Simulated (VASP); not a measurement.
# Hf2S (P6_3/mmc) in VASP: further runs

The runs below take Hf2S through single point, with PBE.

Program: VASP 6.6.1. These are calculated values, not measurements. Logs are shortened: lines on timing, memory, paths and dates and some standing lists are left out, and cuts for length are marked.

### Step 1. The structure

The structure is hexagonal, space group P6_3/mmc (No. 194). The conventional cell has a = 3.374 Å, b = 3.374 Å, c = 11.717 Å, α = 90.00°, β = 90.00°, γ = 120.00°. Hf (site symmetry 3m) has 3 S at 2.62 Å as nearest neighbours. Around S (site symmetry -6m2) lie 6 Hf at 2.62 Å.

The cell comes from a database or a generator and needn't be the stable form of this composition.

### Step 2. Single point, PBE

The input, INCAR:

```
SYSTEM = Hf2S
PREC = Accurate
ENCUT = 520
EDIFF = 1E-6
ISMEAR = 0
SIGMA = 0.05
LREAL = .FALSE.
LASPH = .TRUE.
NELM = 100
ALGO = Normal
ISIF = 2
LWAVE = .FALSE.
LCHARG = .FALSE.
GGA = PE
ADDGRID = .FALSE.
```

The input, KPOINTS:

```
Automatic mesh
0
G
  6 6 2
  0 0 0
```

The input, POSCAR:

```
Hf2S
1.0
    3.3742737662      0.0000000000      0.0000000000
   -1.6871368831      2.9222068008      0.0000000000
    0.0000000000      0.0000000000     11.7174070300
Hf S
4 2
Direct
    0.3333333333      0.6666666667      0.1001883600
    0.6666666667      0.3333333333      0.6001883600
    0.3333333333      0.6666666667      0.3998116400
    0.6666666667      0.3333333333      0.8998116400
    0.0000000000      0.0000000000      0.2500000000
    0.0000000000      0.0000000000      0.7500000000
```

Potentials or basis: VASP PAW PBE potentials, release 64 (Hf_pv, S).

The run is started by

```
> cat potpaw_PBE.64/Hf_pv/POTCAR potpaw_PBE.64/S/POTCAR > POTCAR
> mpirun -np 1 vasp_std > vasp.out
```

OUTCAR:

```text
SYSTEM = Hf2S
   PREC = Accurate
   ENCUT = 520
   EDIFF = 1E-6
   ISMEAR = 0
   LREAL = .FALSE.
   LASPH = .TRUE.
   NELM = 100
   ISIF = 2
   GGA = PE

 Found     14 irreducible k-points:

 Following reciprocal coordinates:
            Coordinates               Weight
  0.000000  0.000000  0.000000      1.000000
  0.166667 -0.000000  0.000000      6.000000
  0.333333 -0.000000  0.000000      6.000000
  0.500000 -0.000000  0.000000      3.000000
  0.166667  0.166667  0.000000      6.000000
  0.333333  0.166667  0.000000     12.000000
   k-points           NKPTS =     14   k-points in BZ     NKDIM =     14   number of bands    NBANDS=     31
   number of dos      NEDOS =    301   number of ions     NIONS =      6
   total plane-waves  NPLWV =  70560
   dimension x,y,z NGX =    28 NGY =   28 NGZ =   90
   dimension x,y,z NGXF=    56 NGYF=   56 NGZF=  180
   ions per type =               4   2
   NGX,Y,Z   is equivalent  to a cutoff of  13.80, 13.80, 12.77 a.u.
   NGXF,Y,Z  is equivalent  to a cutoff of  27.59, 27.59, 25.54 a.u.
 SYSTEM =  Hf2S
   PREC   = accura    normal or accurate (medium, high low for compatibility)
   ISTART =      0    job   : 0-new  1-cont  2-samecut
   ICHARG =      2    charge: 1-file 2-atom 10-const
   ISPIN  =      1    spin polarized calculation?
   LNONCOLLINEAR =      F non collinear calculations
   LSORBIT =      F    spin-orbit coupling
   LASPH  =      T    aspherical Exc in radial PAW
   ENCUT  =  520.0 eV  38.22 Ry    6.18 a.u.   6.27  6.27 21.79*2*pi/ulx,y,z
   NELM   =    100;   NELMIN=  2; NELMDL= -5     # of ELM steps
   EDIFF  = 0.1E-05   stopping-criterion for ELM
   LREAL  =      F    real-space projection
   EDIFFG = 0.1E-04   stopping-criterion for IOM
   NSW    =      0    number of steps for IOM
   IBRION =     -1    ionic relax: 0-MD 1-quasi-New 2-CG
   NFREE  =      0    steps in history (QN), initial steepest desc. (CG)
   ISIF   =      2    stress and relaxation
   ISYM   =      2    0-nonsym 1-usesym 2-fastsym
   POTIM  = 0.5000    time-step for ionic-motion
   TEBEG  =    0.0;   TEEND  =   0.0 temperature during run
   PSTRESS=    0.0 pullay stress
   NELECT =      52.0000    total number of electrons
   NUPDOWN=      -1.0000    fix difference up-down
   EMIN   =  10.00;   EMAX   =-10.00  energy-range for DOS
   EFERMI =   0.00;   METHOD = LEGACY
   ISMEAR =     0;   SIGMA  =   0.05  broadening in eV -4-tet -1-fermi 0-gaus
   EFERMI_NEDOS =   21; number of points for ismear=-14 and -15
   IALGO  =     38    algorithm
   IMIX   =      4    mixing-type and parameters
     AMIX     =   0.40;   BMIX     =  1.00
     AMIX_MAG =   1.60;   BMIX_MAG =  1.00
  volume/ion in A,a.u.               =      19.26       129.95
  Fermi-wavevector in a.u.,A,eV,Ry     =   1.254590  2.370831 21.415503  1.573995
  Thomas-Fermi vector in A             =   2.388387
   LORBIT       =      0    0 simple, 1 ext, 2 COOP (PROOUT), +10 PAW based schemes
   GGA     = PE    functional components
   LHFCALC =     F    Hartree Fock is set to
   AEXX    =    0.0000 exact exchange contribution
   IVDW    =     0    specifies the selected vdW correction
   LEPSILON=     F    determine dielectric tensor
   LRPA    =     F    only Hartree local field effects (RPA)
 non-spin polarized calculation
 Gauss-broadening in eV      SIGMA  =   0.05
  energy-cutoff  :      520.00
  volume of cell :      115.54
 maximum number of plane-waves:      3139
 NGX is ok and might be reduce to    28
   NGX = 13   NGY = 13   NGZ = 43

 number of electron      52.0000002 magnetization

 Free energy of the ion-electron system (eV)
  ---------------------------------------------------
  ext. energy  EPLUGINS =         0.00000000
  ---------------------------------------------------
  free energy    TOTEN  =       -54.14111376 eV

  energy without entropy =      -54.13644355  energy(sigma->0) =      -54.13877866

 E-fermi :   6.3665     XC(G=0): -11.3858

 val. band max:        6.3199790127   @ k =   0.1667  -0.0000   0.0000
 cond. band min:       6.3788972124   @ k =   0.1667  -0.0000   0.0000
 fundamental gap:      0.0589181997
 Fermi energy:         6.3665159609

 k-point     1 :       0.0000    0.0000    0.0000
  band No.  band energies     occupation
      1     -24.8652      2.00000
      2     -24.7497      2.00000
      3     -24.4117      2.00000
      4     -24.3377      2.00000
      5     -24.3377      2.00000
      6     -24.3286      2.00000
[... 23 lines left out ...]
     30       7.2467      0.00000
     31       7.2467      0.00000

 k-point     2 :       0.1667   -0.0000    0.0000
  band No.  band energies     occupation
      1     -24.8290      2.00000
      2     -24.7232      2.00000
      3     -24.5149      2.00000
      4     -24.4578      2.00000
      5     -24.3669      2.00000
      6     -24.3574      2.00000
[... 23 lines left out ...]
     30       7.6234      0.00000
     31       8.0958      0.00000

 k-point     3 :       0.3333   -0.0000    0.0000
  band No.  band energies     occupation
      1     -24.7731      2.00000
      2     -24.6988      2.00000
      3     -24.6848      2.00000
      4     -24.6405      2.00000
      5     -24.4624      2.00000
      6     -24.4221      2.00000
[... 23 lines left out ...]
     30       8.2384      0.00000
     31       8.6806      0.00000

 k-point     4 :       0.5000   -0.0000    0.0000
  band No.  band energies     occupation
      1     -24.7755      2.00000
      2     -24.7667      2.00000
      3     -24.7332      2.00000
      4     -24.7132      2.00000
      5     -24.4573      2.00000
      6     -24.4485      2.00000
[... 23 lines left out ...]
     30       8.9122      0.00000
     31       9.7718      0.00000

 k-point     5 :       0.1667    0.1667    0.0000
  band No.  band energies     occupation
      1     -24.7792      2.00000
      2     -24.6946      2.00000
      3     -24.6219      2.00000
      4     -24.5709      2.00000
      5     -24.4903      2.00000
      6     -24.4638      2.00000
[... 23 lines left out ...]
     30       7.5267      0.00000
     31       8.2159      0.00000

 k-point     6 :       0.3333    0.1667    0.0000
  band No.  band energies     occupation
      1     -24.7517      2.00000
      2     -24.7190      2.00000
      3     -24.6996      2.00000
      4     -24.6719      2.00000
      5     -24.5502      2.00000
      6     -24.5148      2.00000
[... 23 lines left out ...]
     30       8.2981      0.00000
     31       9.2139      0.00000

 [... further k-points ...]

------------------------ aborting loop because EDIFF is reached ----------------------------------------

  FORCE on cell =-STRESS in cart. coord.  units (eV):
  Direction    XX          YY          ZZ          XY          YZ          ZX
  --------------------------------------------------------------------------------------
  -------------------------------------------------------------------------------------
  Total        0.9850325      0.9850325      1.3085388      0.0000000      0.0000000     -0.0000000
  in kB       13.6596114     13.6596114     18.1457289      0.0000000      0.0000000     -0.0000000
  external PRESSURE =      15.1549839 kB  Pullay stress =       0.0000000 kB

 VOLUME and BASIS-vectors are now :
 -----------------------------------------------------------------------------
  energy-cutoff  :      520.00
  volume of cell :      115.54
      direct lattice vectors                 reciprocal lattice vectors
     3.374273766  0.000000000  0.000000000     0.296360067  0.171103565  0.000000000
    -1.687136883  2.922206801  0.000000000     0.000000000  0.342207129  0.000000000
     0.000000000  0.000000000 11.717407030     0.000000000  0.000000000  0.085343114

 POSITION                                       TOTAL-FORCE (eV/Angst)
 -----------------------------------------------------------------------------------
     -0.00000      1.94814      1.17395         0.000000      0.000000      0.136403
      1.68714      0.97407      7.03265         0.000000      0.000000      0.136403
     -0.00000      1.94814      4.68476         0.000000     -0.000000     -0.136403
      1.68714      0.97407     10.54346        -0.000000      0.000000     -0.136403
      0.00000      0.00000      2.92935        -0.000000     -0.000000     -0.000000
      0.00000      0.00000      8.78806        -0.000000     -0.000000      0.000000
 -----------------------------------------------------------------------------------
    total drift:                                0.000000      0.000000     -0.000000

  FREE ENERGIE OF THE ION-ELECTRON SYSTEM (eV)
  ---------------------------------------------------
  free  energy   TOTEN  =       -54.1411137573 eV

  energy  without entropy=      -54.1364435539  energy(sigma->0) =      -54.13877866
```

Wall time 25 s (1 thread of Intel Xeon 6975P-C (Granite Rapids), shared host); peak memory 0.26 GiB.

The run converged, but some of its settings lie outside the range that counts as converged, so its numbers aren't taken as properties of the crystal.

What came out:

```yaml
Free_energy: -54.1411 eV
Pressure: 1.5 GPa
Largest_force: 0.136 eV/Å
Band_gap_on_the_k_mesh: none (metal or under the smearing width)
```

### Step 3. Single point, PBE

INCAR is that of step 2.

KPOINTS is that of step 2.

The input, POSCAR:

```
Hf2S
1.0
    3.3742737662      0.0000000000      0.0000000000
   -1.6871368831      2.9222068008      0.0000000000
    0.0000000000      0.0000000000     11.7174070300
Hf S
4 2
Direct
    0.3555060000      0.6688590000      0.1034750000
    0.6573870000      0.3432080000      0.6028070000
    0.3438500000      0.6704770000      0.3966400000
    0.6662110000      0.3415440000      0.9034230000
   -0.0096370000      0.0119550000      0.2488950000
   -0.0151330000     -0.0048440000      0.7528780000
```

Potentials or basis: VASP PAW PBE potentials, release 64 (Hf_pv, S).

The run is started by

```
> cat potpaw_PBE.64/Hf_pv/POTCAR potpaw_PBE.64/S/POTCAR > POTCAR
> mpirun -np 1 vasp_std > vasp.out
```

Wall time 85 s (1 thread of Intel Xeon 6975P-C (Granite Rapids), shared host); peak memory 0.31 GiB.

These settings aren't checked as converged: the numbers below hold their error.

What came out:

```
Free energy            : -54.0587 eV
Pressure               : 1.8 GPa
Largest force          : 0.806 eV/Å
Band gap on the k mesh : none (metal or under the smearing width)
```

### Step 4. Single point, PBE

Changes to INCAR since step 3:

```diff
@@ -2,3 +2,3 @@
 PREC = Accurate
-ENCUT = 520
+ENCUT = 220
 EDIFF = 1E-6
```

The input, KPOINTS:

```
Automatic mesh
0
G
  11 11 3
  0 0 0
```

The input, POSCAR:

```
Hf2S
1.0
    3.3742737662      0.0000000000      0.0000000000
   -1.6871368831      2.9222068008      0.0000000000
    0.0000000000      0.0000000000     11.7174070300
Hf S
4 2
Direct
    0.3333333333      0.6666666667      0.1001883600
    0.6666666667      0.3333333333      0.6001883600
    0.3333333333      0.6666666667      0.3998116400
    0.6666666667      0.3333333333      0.8998116400
    0.0000000000      0.0000000000      0.2500000000
    0.0000000000      0.0000000000      0.7500000000
```

Potentials or basis: VASP PAW PBE potentials, release 64 (Hf_pv, S).

The run is started by

```
> cat potpaw_PBE.64/Hf_pv/POTCAR potpaw_PBE.64/S/POTCAR > POTCAR
> mpirun -np 1 vasp_std > vasp.out
```

OUTCAR:

```text
SYSTEM = Hf2S
   PREC = Accurate
   ENCUT = 220
   EDIFF = 1E-6
   ISMEAR = 0
   LREAL = .FALSE.
   LASPH = .TRUE.
   NELM = 100
   ISIF = 2
   GGA = PE

 Found     32 irreducible k-points:

 Following reciprocal coordinates:
            Coordinates               Weight
  0.000000  0.000000  0.000000      1.000000
  0.090909  0.000000  0.000000      6.000000
  0.181818 -0.000000  0.000000      6.000000
  0.272727 -0.000000  0.000000      6.000000
  0.363636  0.000000  0.000000      6.000000
[... 286 lines left out ...]
  -------------------------------------------------------------------------------------
  Total       -0.7962795     -0.7962795     -0.0394012      0.0000000      0.0000000      0.0000000
  in kB      -11.0421423    -11.0421423     -0.5463834      0.0000000      0.0000000      0.0000000
  external PRESSURE =      -7.5435560 kB  Pullay stress =       0.0000000 kB

 VOLUME and BASIS-vectors are now :
 -----------------------------------------------------------------------------
  energy-cutoff  :      220.00
  volume of cell :      115.54
      direct lattice vectors                 reciprocal lattice vectors
     3.374273766  0.000000000  0.000000000     0.296360067  0.171103565  0.000000000
    -1.687136883  2.922206801  0.000000000     0.000000000  0.342207129  0.000000000
     0.000000000  0.000000000 11.717407030     0.000000000  0.000000000  0.085343114

 POSITION                                       TOTAL-FORCE (eV/Angst)
 -----------------------------------------------------------------------------------
     -0.00000      1.94814      1.17395        -0.000000      0.000000     -0.014880
      1.68714      0.97407      7.03265         0.000000      0.000000     -0.014880
     -0.00000      1.94814      4.68476        -0.000000      0.000000      0.014880
      1.68714      0.97407     10.54346         0.000000     -0.000000      0.014880
      0.00000      0.00000      2.92935         0.000000     -0.000000     -0.000000
      0.00000      0.00000      8.78806         0.000000     -0.000000     -0.000000
 -----------------------------------------------------------------------------------
    total drift:                                0.000000      0.000000      0.000000

  FREE ENERGIE OF THE ION-ELECTRON SYSTEM (eV)
  ---------------------------------------------------
  free  energy   TOTEN  =       -53.9457761331 eV

  energy  without entropy=      -53.9418817006  energy(sigma->0) =      -53.94382892
```

Run time: 12 s. Hardware: 1 thread of Intel Xeon 6975P-C (Granite Rapids), shared host; peak memory 0.15 GiB.

The run converged, but a check on its numbers failed (symmetry, net force, bounds or a known fault of this set-up), so they aren't taken as properties of the crystal.

Caveat: the cutoff lies under the usual one of these potentials, so the numbers hold a large basis-set error.
